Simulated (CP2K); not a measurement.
## TiRh: equation of state with LDA

The system is TiRh.

```xyz
2
Lattice="3.1152 0.0000 0.0000 0.0000 3.1152 0.0000 0.0000 0.0000 3.1152" Properties=species:S:1:pos:R:3 pbc="T T T"
Rh    0.0000    0.0000    0.0000
Ti    1.5576    1.5576    1.5576
```

The cell comes from a database or a generator and needn't be the stable form of this composition.

```yaml
Program: CP2K 2026.2
Task: equation of state
Functional: LDA
Potentials_or_basis: GTH_POTENTIALS Rh GTH-PADE-q17, Ti GTH-PADE-q12; TZVP-MOLOPT-PBE-GTH basis
Density_cutoff: 6123 eV
k_mesh: 9 × 9 × 9
Occupations: fermi-dirac, width 0.05 eV
Spin: no spin polarisation
```

- Equilibrium volume: 13.94 Å³/atom (rough: see the caveat)
- Bulk modulus: 217 GPa (rough)

Energy against volume, from the lowest point:
| volume (Å³/atom) | energy (meV/atom) |
| --- | --- |
| 14.209 | 0.00 |
| 14.511 | 11.49 |
| 14.813 | 30.14 |
| 15.116 | 55.22 |
| 15.418 | 86.04 |
| 15.720 | 121.99 |
| 16.023 | 162.52 |

All runs of the series together: 12 min on 1 thread of Arm Neoverse V1 (shared host).

Caveat: the minimum lies near or beyond the end of the volumes run; the basis of atomic orbitals isn't converged, which shifts pressures, moduli and gaps.
